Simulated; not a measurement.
A 4-atom cell of YN (P6_3/mmc) from a materials database, relaxed with r2SCAN: it is hexagonal, P6_3/mmc (No. 194); conventional cell a = 4.019 Å, c = 4.904 Å, 17.15 Å³ an atom. Y is surrounded by 5 N at 2.32–2.45 Å; N is surrounded by 5 Y at 2.32–2.45 Å. One-shot G0W0@r2SCAN in a plane-wave code on a 6×6×4 mesh (contour deformation, no spin-orbit coupling), from an r2SCAN gap of 1.107 eV over the mesh points (the G0W0 gap is indirect on the mesh); the number N of bands summed and the screening cutoff rise together. Spin-unpolarised throughout; all numbers are computed.

```
  N  cutoff (eV)  1000/N  G0W0 gap (eV)
127           80   7.874          1.347
274          140   3.650          1.540
```

Lay a straight line in 1000/N through these rows.
The slope is -0.0457 eV per unit of 1000/N and the intercept 1.707 eV.

Predict the gap at N = 490 (210 eV).
1.707 + (-0.0457) × 2.041 = 1.614 eV; the run gives 1.651 eV, +0.037 eV from the line.

With that run's result added, what limit do the last two rows suggest?
Their slope is (1.651 − 1.540)/(2.041 − 3.650) = -0.0690, which meets 1/N = 0 at 1.79 eV, against 1.707 eV from the first line. The slope steepens, so 1/N isn't yet asymptotic and the true limit probably lies higher still; the k mesh isn't extrapolated.

Time and hardware: 3 timed runs behind this (inputs of 4 atoms) took 77 s to 19 min of wall time each, on 2 threads of Arm Neoverse V1. Launch command: `dft run input.yaml --threads 2 --pin off --max-ram 3686MiB --backend cpu --events-out ev --progress --plain --runs-dir out`. The hosts were shared, so the times are rough. The program was a development build.
